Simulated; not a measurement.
What a change of settings does to a run on SnP

The cell is COD entry 4343767, as deposited and not checked against the literature; nothing was relaxed. The listed cell was then made from it by scaling, straining or moving an atom.

First run: DFT, PBE, PAW with the program's default frozen-core files, scalar-relativistic.

Command: `dft run input.yaml --threads 1 --pin off --max-ram 2048MiB --backend cpu --events-out ev --progress --plain --runs-dir out` The run took 10 s on 1 thread of Arm Neoverse V2, with other jobs on the host, peak memory 0.45 GiB.

```yaml
crystal:
  lattice:
    - [-1.8767298268, 1.8767298268, 2.9211537346]
    - [1.8767298268, -1.8767298268, 2.9211537346]
    - [1.8767298268, 1.8767298268, -2.9211537346]
  atoms:
    - { symbol: Sn, position: [0.0, 0.0, 0.0] }
    - { symbol: P, position: [0.428, 0.428, 0.0] }
kpoints:
  mp_grid: { grid: [13, 13, 13] }
scf:
  occupations: { method: fermi_dirac, width: 0.05 }
hamiltonian:
  xc: pbe
  pseudopotentials: { kind: paw }
output:
  forces: true
  stress: true
  eigenvalues: true
  efg: { contact_densities: true }
```

Result: converged; pressure 9.06 GPa; largest force 0.638 eV/Å; 6 SCF iterations.

No spin–orbit coupling, which matters for the heavy atoms here.

The input is then changed:

```diff
@@ -11,4 +11,5 @@
 scf:
   occupations: { method: fermi_dirac, width: 0.05 }
+  lower_state_search: standard
 hamiltonian:
   xc: pbe
@@ -19,3 +20,9 @@
   eigenvalues: true
   efg: { contact_densities: true }
+  write_density: true
+  write_potential: true
+  elf: true
+  volumetric_format: npy
+basis:
+  ecutwfc: "33.1 Ry"
```

(1) Predict the outcome of the changed run.

Answers

(1) It converged; energy at zero smearing -0.5 meV/atom from the first run; pressure 9.05 GPa; largest force 0.637 eV/Å; 6 SCF iterations.
